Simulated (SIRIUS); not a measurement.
The system is CrB2.

```xyz
3
Lattice="2.9700 0.0000 0.0000 -1.4850 2.5721 0.0000 0.0000 0.0000 3.0700" Properties=species:S:1:pos:R:3 pbc="T T T"
Cr    0.0000    0.0000    0.0000
B     1.4850    0.8574    1.5350
B     0.0000    1.7147    1.5350
```

Base run:

```yaml
Program: SIRIUS 7.12.0
Functional: PBEsol
Potentials_or_basis: PseudoDojo 0.4.1 PBE standard (scalar relativistic)
Cutoff: 1280 eV
Density_cutoff: 5121 eV
k_mesh: 7 × 7 × 6
Occupations: fermi-dirac, width 0.05 eV
Spin: collinear spin, ferromagnetic start
Starting_moments: "[3.0, 0.0, 0.0] μB"
Hubbard_terms: Cr d U = 4 eV
```

Its results: band gap on the k mesh none (metal or under the smearing width); pressure 13.0 GPa; net moment 2.58 μB per cell.

Question: After a change of settings the same cell gave: band gap on the k mesh none (metal or under the smearing width); pressure 2.6 GPa; net moment 2.20 μB per cell. Which change was it?
A. hubbard terms from Cr d U = 4 eV to none; hubbard projectors from orthogonalised atomic orbitals to none; start of the occupations from the program's own to none
B. hubbard terms from Cr d U = 4 eV to Cr d U = 2 eV
C. hubbard terms from Cr d U = 4 eV to Cr d U = 8 eV

Answer: B.

Caveats: the potentials were made for another functional, which shifts forces and pressure; a cell with one magnetic atom can't hold antiferromagnetic order, which such compounds often take; the U is typed as a test and isn't derived for this compound.

Wall-clock times with 3 atoms in the input: PBEsol single point, 2.2 min; PBEsol+U single point (4 runs), 2.6 to 3.1 min each. They ran on one thread of Intel Xeon at 2.5 GHz (Skylake/Cascade Lake). Each time covers all that its run computed. The hosts were shared with other jobs, which can slow a run.
